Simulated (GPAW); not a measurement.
# BaFeO3 (Pm-3m) in GPAW: notebook

The runs below take BaFeO3 through band structure, single point, with PBEsol.

Program: GPAW 26.7.0. These are calculated values, not measurements. Logs are shortened: lines on timing, memory, paths and dates and some standing lists are left out, and cuts for length are marked. The log counts tension as positive stress, the text compression.

### Step 1. The crystal as given

Symmetry: Pm-3m, No. 221, cubic system. Conventional cell: a = 4.020 Å, b = 4.020 Å, c = 4.020 Å, α = 90.00°, β = 90.00°, γ = 90.00°. Ba (site symmetry m-3m) is surrounded by 12 O at 2.84 Å. Fe (site symmetry m-3m) has 6 O at 2.01 Å as nearest neighbours. Around O (site symmetry 4/mmm) lie 2 Fe at 2.01 Å.

### Step 2. Band structure, PBEsol, collinear spin, ferromagnetic start, spin-orbit coupling

Input file run.py:

```python
import numpy as np
from ase import Atoms
from ase.dft.bandgap import bandgap
from ase.io import write
from ase.units import GPa
from gpaw import GPAW, PW, setup_paths
from gpaw.spinorbit import soc_eigenstates

setup_paths.insert(0, '.')

atoms = Atoms(['Ba', 'Fe', 'O', 'O', 'O'],
              cell=[[4.02, 0.0, 0.0],
                    [0.0, 4.02, 0.0],
                    [0.0, 0.0, 4.02]],
              scaled_positions=[[0.0, 0.0, 0.0],
                                [0.5, 0.5, 0.5],
                                [0.5, 0.0, 0.5],
                                [0.0, 0.5, 0.5],
                                [0.5, 0.5, 0.0]],
              pbc=True)
atoms.set_initial_magnetic_moments([0.0, 3.0, 0.0, 0.0, 0.0])

calc = GPAW(mode=PW(800),
            xc='PBEsol',
            kpts={'size': (7, 7, 7), 'gamma': True},
            occupations={'name': 'fermi-dirac', 'width': 0.05},
            nbands=33,
            convergence={'density': 1e-05, 'energy': 1e-05},
            maxiter=150,
            txt='gpaw.txt')
atoms.calc = calc
energy = atoms.get_potential_energy()
forces = atoms.get_forces()
stress = atoms.get_stress()
calc.write('gs.gpw')
write('result.traj', atoms)
print(f'Energy: {energy:.6f} eV')
print('Forces (eV/A):')
print(forces.round(4))
print('Stress (GPa):', (stress / GPa).round(3))
print('Moments:', calc.get_magnetic_moments().round(3))
print('Fermi level:', round(calc.get_fermi_level(), 4), 'eV')
print(f'Gap: {bandgap(calc)[0]:.4f} eV, direct: {bandgap(calc, direct=True)[0]:.4f} eV')

path = atoms.cell.bandpath('GXMGRX,MR', npoints=60, eps=1e-4)
bs_calc = calc.fixed_density(kpts=path, symmetry='off', nbands=49,
                             convergence={'bands': 'CBM+6.0', 'eigenstates': 1e-6}, txt='bands.txt')
bs = bs_calc.band_structure()
bs.write('bs.json')
print(f'Gap on the path: {bandgap(bs_calc)[0]:.4f} eV')

soc = soc_eigenstates(bs_calc, theta=54.7, phi=45)
np.savetxt('soc_bands.dat', soc.eigenvalues(), fmt='%.4f')
mesh = soc_eigenstates('gs.gpw', theta=54.7, phi=45)
np.savetxt('soc_mesh.dat', mesh.eigenvalues(), fmt='%.4f')
print('Fermi level with spin-orbit coupling:', round(mesh.fermi_level, 4), 'eV')
```

Potentials or basis: PAW data sets generated in the run's folder for this functional, pw.

Started as:

```sh
> gpaw-setup -f PBEsol Ba Fe O
> OMP_NUM_THREADS=1 python run.py
```

gpaw.txt:

```text
__  _  _
 | _ |_)|_||  |
 |__||  | ||/\| - 26.7.0

Input parameters:
  mode=PW(ecut=800.0),
  convergence={'density': 1e-05, 'energy': 1e-05},
  kpts=MonkhorstPack(size=(7, 7, 7), gamma=True),
  maxiter=150,
  nbands=33,
  occupations=Occupations(name='fermi-dirac', width=0.05),
  xc=XC(name='PBEsol')

Diagonalizing LCAO Hamiltonian
Converting LCAO to pw mode
   .---------.
  /|         |
 * |         |
 | |         |
 |O|   Fe    |
 | .--O------.
 |/    O    /
 Ba--------*

Atoms  # Å, Bohr magnetons
|   | symbol |        x |        y |        z |    initial magnetic moments |
|---|--------|----------|----------|----------|-----------------------------|
| 0 |     Ba | 0.000000 | 0.000000 | 0.000000 | ( 0.0000,  0.0000,  0.0000) |
| 1 |     Fe | 2.010000 | 2.010000 | 2.010000 | ( 0.0000,  0.0000,  3.0000) |
| 2 |      O | 2.010000 | 0.000000 | 2.010000 | ( 0.0000,  0.0000,  0.0000) |
| 3 |      O | 0.000000 | 2.010000 | 2.010000 | ( 0.0000,  0.0000,  0.0000) |
| 4 |      O | 2.010000 | 2.010000 | 0.000000 | ( 0.0000,  0.0000,  0.0000) |

Unit cell  # Å
| periodic |        x |        y |        z |  lengths |    angles |
|----------|----------|----------|----------|----------|-----------|
|      yes | 4.020000 | 0.000000 | 0.000000 | 4.020000 | 90.000000 |
|      yes | 0.000000 | 4.020000 | 0.000000 | 4.020000 | 90.000000 |
|      yes | 0.000000 | 0.000000 | 4.020000 | 4.020000 | 90.000000 |

Number of symmetries: 48
Symmetry operations  # r_c * U_cc + t_c -> r_c
|    | kind |            matrix            |
|----|------|------------------------------|
|  0 |  E   |  1, 0, 0,  0, 1, 0,  0, 0, 1 |
|  1 |  σ   |  1, 0, 0,  0, 1, 0,  0, 0,-1 |
|  2 |  σ   |  1, 0, 0,  0, 0, 1,  0, 1, 0 |
|  3 |  C4  |  1, 0, 0,  0, 0, 1,  0,-1, 0 |
|  4 |  C4  |  1, 0, 0,  0, 0,-1,  0, 1, 0 |
|  5 |  σ   |  1, 0, 0,  0, 0,-1,  0,-1, 0 |
|  6 |  σ   |  1, 0, 0,  0,-1, 0,  0, 0, 1 |
|  7 |  C2  |  1, 0, 0,  0,-1, 0,  0, 0,-1 |
|  8 |  σ   |  0, 1, 0,  1, 0, 0,  0, 0, 1 |
|  9 |  C2  |  0, 1, 0,  1, 0, 0,  0, 0,-1 |
| 10 |  C3  |  0, 1, 0,  0, 0, 1,  1, 0, 0 |
| 11 |  S6  |  0, 1, 0,  0, 0, 1, -1, 0, 0 |
| 12 |  S6  |  0, 1, 0,  0, 0,-1,  1, 0, 0 |
| 13 |  C3  |  0, 1, 0,  0, 0,-1, -1, 0, 0 |
| 14 |  C4  |  0, 1, 0, -1, 0, 0,  0, 0, 1 |
| 15 |  S4  |  0, 1, 0, -1, 0, 0,  0, 0,-1 |
| 16 |  C3  |  0, 0, 1,  1, 0, 0,  0, 1, 0 |
| 17 |  S6  |  0, 0, 1,  1, 0, 0,  0,-1, 0 |
| 18 |  σ   |  0, 0, 1,  0, 1, 0,  1, 0, 0 |
| 19 |  C4  |  0, 0, 1,  0, 1, 0, -1, 0, 0 |
| 20 |  C2  |  0, 0, 1,  0,-1, 0,  1, 0, 0 |
| 21 |  S4  |  0, 0, 1,  0,-1, 0, -1, 0, 0 |
| 22 |  S6  |  0, 0, 1, -1, 0, 0,  0, 1, 0 |
| 23 |  C3  |  0, 0, 1, -1, 0, 0,  0,-1, 0 |
| 24 |  S6  |  0, 0,-1,  1, 0, 0,  0, 1, 0 |
| 25 |  C3  |  0, 0,-1,  1, 0, 0,  0,-1, 0 |
| 26 |  C4  |  0, 0,-1,  0, 1, 0,  1, 0, 0 |
| 27 |  σ   |  0, 0,-1,  0, 1, 0, -1, 0, 0 |
| 28 |  S4  |  0, 0,-1,  0,-1, 0,  1, 0, 0 |
| 29 |  C2  |  0, 0,-1,  0,-1, 0, -1, 0, 0 |
| 30 |  C3  |  0, 0,-1, -1, 0, 0,  0, 1, 0 |
| 31 |  S6  |  0, 0,-1, -1, 0, 0,  0,-1, 0 |
| 32 |  C4  |  0,-1, 0,  1, 0, 0,  0, 0, 1 |
| 33 |  S4  |  0,-1, 0,  1, 0, 0,  0, 0,-1 |
| 34 |  S6  |  0,-1, 0,  0, 0, 1,  1, 0, 0 |
| 35 |  C3  |  0,-1, 0,  0, 0, 1, -1, 0, 0 |
| 36 |  C3  |  0,-1, 0,  0, 0,-1,  1, 0, 0 |
| 37 |  S6  |  0,-1, 0,  0, 0,-1, -1, 0, 0 |
| 38 |  σ   |  0,-1, 0, -1, 0, 0,  0, 0, 1 |
| 39 |  C2  |  0,-1, 0, -1, 0, 0,  0, 0,-1 |
| 40 |  σ   | -1, 0, 0,  0, 1, 0,  0, 0, 1 |
| 41 |  C2  | -1, 0, 0,  0, 1, 0,  0, 0,-1 |
| 42 |  C2  | -1, 0, 0,  0, 0, 1,  0, 1, 0 |
| 43 |  S4  | -1, 0, 0,  0, 0, 1,  0,-1, 0 |
| 44 |  S4  | -1, 0, 0,  0, 0,-1,  0, 1, 0 |
| 45 |  C2  | -1, 0, 0,  0, 0,-1,  0,-1, 0 |
| 46 |  C2  | -1, 0, 0,  0,-1, 0,  0, 0, 1 |
| 47 |  i   | -1, 0, 0,  0,-1, 0,  0, 0,-1 |

BZ-sampling:
  Number of BZ points: 343
  Number of IBZ points: 20

  Monkhorst-Pack size: [7, 7, 7]
  Monkhorst-Pack shift: [0, 0, 0]

K-points  # in reciprocal-cell coordinates
|     |                                coordinates |     weight |
|-----|--------------------------------------------|------------|
|   0 | (  0.00000000,   0.00000000,   0.00000000) | 0.00291545 |
|   1 | (  0.14285714,   0.00000000,   0.00000000) | 0.01749271 |
|   2 | (  0.14285714,   0.14285714,   0.00000000) | 0.03498542 |
|   3 | (  0.14285714,   0.14285714,   0.14285714) | 0.02332362 |
|   4 | (  0.28571429,   0.00000000,   0.00000000) | 0.01749271 |
|   5 | (  0.28571429,   0.14285714,   0.00000000) | 0.06997085 |
|   6 | (  0.28571429,   0.14285714,   0.14285714) | 0.06997085 |
|   7 | (  0.28571429,   0.28571429,   0.00000000) | 0.03498542 |
|   8 | (  0.28571429,   0.28571429,   0.14285714) | 0.06997085 |
|   9 | (  0.28571429,   0.28571429,   0.28571429) | 0.02332362 |
| ... |                                            |            |
|  19 | (  0.42857143,   0.42857143,   0.42857143) | 0.02332362 |

Plane wave coefficients: 3362
Cutoff: 800.0 eV

Spin-components: 2 (collinear spins)
Bands:           33
Projectors:      27
Spin-degeneracy: 1
Datatype:        complex128

Parallelization:
  kpt:    1
  domain: 1
  band:   1

Density:
  Valence electrons: 36.0
  Components: 2
  Grid points: [27 27 27]
  Charge: 0.0  # |e|

Potential:
  Grid points: [27 27 27]

species:
  Ba:
    name:    Barium
    Z:       56.0
    valence: 10
    core:    46
    charge:  0.0  # [|e|]
    compensation charges:
      type: gauss
      rc: 0.37  # [Å]
      lmax: 2
    cutoffs:
      filter: 2.06  # [Å]
      core: 2.33  # [Å]
    projectors
    | kind |    occ | energy [eV] | rcut [Å] |
    |------|--------|-------------|----------|
    |   5s |  2.000 |     -33.673 |    1.164 |
    |   6s |  2.000 |      -3.245 |    1.164 |
    |   5p |  6.000 |     -18.749 |    1.164 |
    |    p |        |       0.000 |    1.164 |
    |    d |        |       0.000 |    1.164 |
    |    d |        |      27.211 |    1.164 |

    Using partial waves for Ba as LCAO basis

  Fe:
    name:    Iron
    Z:       26.0
    valence: 8
    core:    18
    charge:  0.0  # [|e|]
    compensation charges:
      type: gauss
      rc: 0.33  # [Å]
      lmax: 2
    cutoffs:
      filter: 2.06  # [Å]
      core: 2.67  # [Å]
    projectors
    | kind |    occ | energy [eV] | rcut [Å] |
    |------|--------|-------------|----------|
    |   4s |  2.000 |      -5.310 |    1.164 |
    |   4p |  0.000 |      -1.300 |    1.058 |
    |   3d |  6.000 |      -7.529 |    1.058 |
    |    s |        |      21.902 |    1.164 |
    |    p |        |      25.911 |    1.058 |
    |    d |        |      19.682 |    1.058 |

    Using partial waves for Fe as LCAO basis

  O:
    name:    Oxygen
    Z:       8.0
    valence: 6
    core:    2
    charge:  0.0  # [|e|]
    compensation charges:
      type: gauss
      rc: 0.21  # [Å]
      lmax: 2
    cutoffs:
      filter: 1.17  # [Å]
      core: 0.83  # [Å]
    projectors
    | kind |    occ | energy [eV] | rcut [Å] |
    |------|--------|-------------|----------|
    |   2s |  2.000 |     -23.808 |    0.688 |
    |   2p |  4.000 |      -8.972 |    0.598 |
    |    s |        |       3.404 |    0.688 |
    |    p |        |      18.239 |    0.598 |
    |    d |        |       0.000 |    0.619 |

    Using partial waves for O as LCAO basis

Reference energy: -261879.778437  # eV

eigensolver:
  PPCG
  Converge bands: occupied
  niter=2

density mixing:
  MSR1-Mixer
  Pratt-step length: 0.05
  Maximum mixing coefficient: 0.75
  Old densities: 10
  SVD Regularization: 0.005
  Good broyden scale: 1.0
  Trust region scale: 1.0
  Backstep threshold: 4.0
  History deletion threshold: 6.0
  Fourier metric: weight=20.0, sigma=0.015

occupation numbers:
  Fermi-Dirac:
    width: 0.0500  # eV

poisson solver:
  ecut: 6400.0  # eV

xc functional:
  name: PBEsol with 2 nearest neighbor stencil

convergence criteria:
- Maximum integral of absolute [dens]ity change: 1e-05 electrons / valence electron
- Maximum [total energy] change in last 3 cyles: 1e-05 eV / valence electron
- Maximum integral of absolute [eigenst]ate change: 4e-08 eV^2 / valence electron
maximum number of iterations: 150

SCF iterations
|iter     | |      energy | eigst |  dens |  magmom |
|---------|-|-------------|-------|-------|---------|
|iter:   1| |  -41.755416 | +0.30 |       |  +3.0098|
|iter:   2| |  -39.743246 | -1.67 | -0.78 |  +3.0591|
|iter:   3| |  -38.660949 | -0.98 | -0.86 |  +3.3650|
|iter:   4| |  -37.920274 | -1.64 | -0.91 |  +3.3394|
|iter:   5| |  -37.733717 | -2.40 | -1.20 |  +3.5055|
|iter:   6| |  -37.770924 | -2.66 | -1.52 |  +3.8399|
|iter:   7| |  -37.768054 | -4.10 | -2.15 |  +3.8427|
|iter:   8| |  -37.768618 | -4.74 | -2.56 |  +3.8543|
|iter:   9| |  -37.768548 | -5.58 | -2.82 |  +3.8596|
|iter:  10| |  -37.768542c| -6.47 | -3.37 |  +3.8608|
|iter:  11| |  -37.768541c| -7.70c| -4.24 |  +3.8607|
|iter:  12| |  -37.768541c| -8.23c| -4.82 |  +3.8608|
|iter:  13| |  -37.768541c| -8.65c| -5.01c|  +3.8609|

Converged in 13 steps
Energy contributions relative to reference atoms: (reference = -261879.778437)

Energy contributions:
  Kinetic:          15.874137
  Coulomb:         -17.753198
  Zero:              0.787095
  External:          0.000000
  Xc:              -36.674550
  Entropy:          -0.004050
  Spinorbit:         0.000000
  ----------------------------
  Free energy:     -37.770566
  Extrapolated:    -37.768541

dipole moment: (-35.585749, -35.585749, -35.585749)  # |e|*Ang

Total magnetic moment: (0.000000, 0.000000, 3.860883)

Local magnetic moments
|        x |        y |        z |
|----------|----------|----------|
| 0.000000 | 0.000000 | 0.011361 |  # Ba   0
| 0.000000 | 0.000000 | 3.129404 |  # Fe   1
| 0.000000 | 0.000000 | 0.129874 |  # O    2
| 0.000000 | 0.000000 | 0.129874 |  # O    3
| 0.000000 | 0.000000 | 0.129874 |  # O    4

Fermi level: 7.171
Eigenvalues  # (at kpt = [0.000, 0.000, 0.000])
| band index |      eig [eV] | occ [0-1] |      eig [eV] | occ [0-1] |
|------------|---------------|-----------|---------------|-----------|
|          0 |       -17.810 |     1.000 |       -17.793 |     1.000 |
|        ... |               |           |               |           |
|         12 |         3.626 |     1.000 |         5.936 |     1.000 |
|         13 |         4.685 |     1.000 |         6.739 |     1.000 |
|         14 |         4.685 |     1.000 |         6.739 |     1.000 |
|         15 |         5.527 |     1.000 |         6.739 |     1.000 |
|         16 |         5.527 |     1.000 |         6.878 |     0.997 |
|         17 |         5.527 |     1.000 |         6.878 |     0.997 |
[... 8 lines left out ...]
|         26 |        14.910 |     0.000 |        15.078 |     0.000 |
|         27 |        17.149 |     0.000 |        17.902 |     0.000 |
|        ... |               |           |               |           |
|         32 |        25.565 |     0.000 |        26.098 |     0.000 |

No gap
No difference between direct/indirect transitions

Forces  # eV/Ang
|        x |        y |        z |
|----------|----------|----------|
|  0.00000 |  0.00000 |  0.00000 |  # Ba   0
| -0.00000 |  0.00000 | -0.00000 |  # Fe   1
| -0.00000 |  0.00000 | -0.00000 |  # O    2
|  0.00000 | -0.00000 | -0.00000 |  # O    3
| -0.00000 | -0.00000 |  0.00000 |  # O    4

Stress tensor  # eV/Ang^3
|         x |         y |        z |
|-----------|-----------|----------|
|  0.065262 | -0.000000 | 0.000000 |
| -0.000000 |  0.065262 | 0.000000 |
|  0.000000 |  0.000000 | 0.065262 |

# Writing to gs.gpw (mode='')
```

Wall time 4.3 min (1 thread of Arm Neoverse V2, shared host); peak memory 0.79 GiB.

Results:

| Item | Value |
| --- | --- |
| Free energy | -37.7706 eV |
| Pressure | -10.5 GPa |
| Band gap along the path | none (metal or under the smearing width) |
| Net moment | 3.86 μB per cell |
| Site moments | Ba +0.01; Fe +3.13; O +0.13 μB |

Levels at the corners of the path, in eV from the Fermi level:
```csv
point,band 34,band 35,band 36,band 37,band 38,band 39
Γ,-0.70,-0.46,-0.41,-0.37,-0.32,-0.29
X,-1.13,-0.82,-0.77,-0.24,-0.06,0.56
M,-1.02,-0.70,-0.26,1.02,1.05,1.18
Γ,-0.70,-0.46,-0.41,-0.37,-0.32,-0.29
R,-0.18,-0.18,1.48,1.49,1.49,2.04
X,-1.13,-0.82,-0.77,-0.24,-0.06,0.56
M,-1.02,-0.70,-0.26,1.02,1.05,1.18
R,-0.18,-0.18,1.48,1.49,1.49,2.04
```

Caveat: spin-orbit coupling was added after a scalar SCF, so levels and gaps hold it while energy, forces, pressure and moments don't; this program's spin-orbit splittings come out too wide for heavy elements; a cell with one magnetic atom can't hold antiferromagnetic order, which such compounds often take; semilocal functionals often make such compounds metallic where correlation or magnetic order opens a gap, which also shifts bond lengths.

### Step 3. Single point, PBEsol, collinear spin, ferromagnetic start, 11.97 Å³/atom

Input file run.py:

```python
from ase import Atoms
from ase.dft.bandgap import bandgap
from ase.io import write
from ase.units import GPa
from gpaw import GPAW, PW, setup_paths

setup_paths.insert(0, '.')

atoms = Atoms(['Ba', 'Fe', 'O', 'O', 'O'],
              cell=[[3.8592, 0.0, 0.0],
                    [0.0, 3.8592, 0.0],
                    [0.0, 0.0, 4.02]],
              scaled_positions=[[0.0, 0.0, 0.0],
                                [0.5, 0.5, 0.5],
                                [0.5, 0.0, 0.5],
                                [0.0, 0.5, 0.5],
                                [0.5, 0.5, 0.0]],
              pbc=True)
atoms.set_initial_magnetic_moments([0.0, 3.0, 0.0, 0.0, 0.0])

calc = GPAW(mode=PW(800),
            xc='PBEsol',
            kpts={'size': (6, 6, 6), 'gamma': True},
            occupations={'name': 'fermi-dirac', 'width': 0.05},
            nbands=33,
            convergence={'density': 1e-05, 'energy': 1e-05},
            maxiter=150,
            txt='gpaw.txt')
atoms.calc = calc
energy = atoms.get_potential_energy()
forces = atoms.get_forces()
stress = atoms.get_stress()
calc.write('gs.gpw')
write('result.traj', atoms)
print(f'Energy: {energy:.6f} eV')
print('Forces (eV/A):')
print(forces.round(4))
print('Stress (GPa):', (stress / GPa).round(3))
print('Moments:', calc.get_magnetic_moments().round(3))
print('Fermi level:', round(calc.get_fermi_level(), 4), 'eV')
print(f'Gap: {bandgap(calc)[0]:.4f} eV, direct: {bandgap(calc, direct=True)[0]:.4f} eV')
```

Potentials or basis: PAW data sets generated in the run's folder for this functional, pw.

Started as:

```sh
> gpaw-setup -f PBEsol Ba Fe O
> OMP_NUM_THREADS=1 python run.py
```

Wall time 3 min (1 thread of Arm Neoverse V2, shared host); peak memory 0.35 GiB.

The run converged. Its results:

| Quantity | Value |
| --- | --- |
| Free energy | -37.8835 eV |
| Pressure | 0.5 GPa |
| Band gap on the k mesh | none (metal or under the smearing width) |
| Net moment | 3.67 μB per cell |
| Site moments | Ba +0.02; Fe +2.94; O +0.14, +0.12 μB |

Caveat: the density grid can change from cell to cell, which puts small steps into energies and stress; a cell with one magnetic atom can't hold antiferromagnetic order, which such compounds often take; semilocal functionals often make such compounds metallic where correlation or magnetic order opens a gap, which also shifts bond lengths.

### Step 4. Single point, PBEsol, collinear spin, ferromagnetic start, 12.48 Å³/atom

Edit run.py of step 3 so:

```diff
@@ -9,4 +9,4 @@
 atoms = Atoms(['Ba', 'Fe', 'O', 'O', 'O'],
-              cell=[[3.8592, 0.0, 0.0],
-                    [0.0, 3.8592, 0.0],
+              cell=[[3.9396, 0.0, 0.0],
+                    [0.0, 3.9396, 0.0],
                     [0.0, 0.0, 4.02]],
```

Started as:

```sh
> gpaw-setup -f PBEsol Ba Fe O
> OMP_NUM_THREADS=1 python run.py
```

Run time: 2.9 min. Hardware: 1 thread of Arm Neoverse V2, shared host; peak memory 0.35 GiB.

The run converged. Its results:

```yaml
Free_energy: -37.8667 eV
Pressure: -5.4 GPa
Band_gap_on_the_k_mesh: none (metal or under the smearing width)
Net_moment: 3.82 μB per cell
Site_moments: Ba +0.01; Fe +3.07; O +0.14, +0.13 μB
```

Caveat: the density grid can change from cell to cell, which puts small steps into energies and stress; a cell with one magnetic atom can't hold antiferromagnetic order, which such compounds often take; semilocal functionals often make such compounds metallic where correlation or magnetic order opens a gap, which also shifts bond lengths.
